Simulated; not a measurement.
**Does this entry for ZnCr₂Se₄ lie near equilibrium?**

The cell is a Materials Project structure (computed, not necessarily an observed phase), atoms as given.

Space group Fd-3m:1 (No. 227); a = 10.5417 Å.

| site | Wyckoff | site symmetry | x | y | z |
| --- | --- | --- | --- | --- | --- |
| Zn | 8a | -43m | 0.5000 | 0.5000 | 0.0000 |
| Cr | 16d | .-3m | 0.1250 | 0.1250 | 0.6250 |
| Se | 32e | .3m | 0.6346 | 0.3654 | 0.1346 |

One atom of each set is listed; the run and its k-mesh use a cell of 14 atoms with edges of 7.45, 7.45, 7.45 Å.

The numbers come from a DFT calculation (PBE, plane waves and PAW, scalar-relativistic, collinear spin, 420 eV cutoff, Γ-centred 5×5×5 k-points, Fermi–Dirac smearing 0.02 eV). Start moments as typed (μB): 3 on each Cr, none on the rest.

(1) Do the atoms and the cell lie near the calculated equilibrium?

Answers

(1) Nearly. The largest force is 0.17 eV/Å, on atom 11 (Se: 1 Zn at 2.46 Å, 3 Cr at 2.54 Å), and the pressure is 0.8 GPa. Relaxing the atoms is still advisable, since electric field gradients respond to shifts of a few hundredths of an ångström.

A run of the calculation behind this (14 atoms in its input) needed 12 s (wall time) on 4 threads of AMD EPYC 9R45 (Zen 5), with a peak memory of 1.5 GiB. The host was shared with other jobs. The program was a development build.
